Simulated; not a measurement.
## Nb3Sb: competing structures

Computed with DFT PBE, scalar-relativistic, plane waves, PAW. Settings: cutoff 420 eV, Γ-centred meshes no coarser than 0.19 Å⁻¹ for metals and 0.3 Å⁻¹ for insulators (2π included), Gaussian smearing.

Temperature and zero-point effects are left out. Larger cells and other orderings weren't all tried, so the list isn't exhaustive. The k mesh leaves about 4 meV/atom of noise in metals. Spin–orbit coupling is left out. No run is spin-polarised.

```
#       started from      space group  atoms  V (Å³/atom)  ΔE (meV/atom)  gap on mesh (eV)
1      database cell  Pm-3n (No. 223)      8         18.6              0              0.00
2  Cu3Au (L1_2) type  Pm-3m (No. 221)      4         18.7            140              0.00
3   BiF3 (D0_3) type  Fm-3m (No. 225)      4         18.7            298              0.00
```

The lowest structure: Space group Pm-3n (No. 223), cubic, a = 5.295 Å. Nb is coordinated by 2 Nb at 2.65 Å, 4 Sb at 2.96 Å and 8 Nb at 3.24 Å; Sb is coordinated by 12 Nb at 2.96 Å. Its energy against the elements is -0.29 eV/atom. Formation energies are uncorrected and refer to the lowest elemental structures computed at the same level.

```
Nb Sb
1.0
     5.29477    0.00000    0.00000
     0.00000    5.29477    0.00000
     0.00000    0.00000    5.29477
Nb Sb
6 2
Direct
  0.50000 0.25000 0.00000
  0.00000 0.50000 0.75000
  0.25000 0.00000 0.50000
  0.50000 0.75000 0.00000
  0.00000 0.50000 0.25000
  0.75000 0.00000 0.50000
  0.50000 0.50000 0.50000
  0.00000 0.00000 0.00000
```

The second: Space group Pm-3m (No. 221), cubic, a = 4.213 Å. Nb has 4 Sb at 2.98 Å and 8 Nb at 2.98 Å; Sb has 12 Nb at 2.98 Å.

Run times: 8 of the runs behind this needed 4.8 s to 2.1 min of wall time each (median 26 s), on 1 to 4 threads of Arm Neoverse V2 or Intel Xeon at 2.5 GHz (Skylake/Cascade Lake), where recorded. Launch command of the longest: `dft run input.yaml --threads 1 --pin off --max-ram 2560MiB --backend cpu --events-out ev --progress --plain --runs-dir out`. Some hosts were shared with other jobs. The program was a development build.
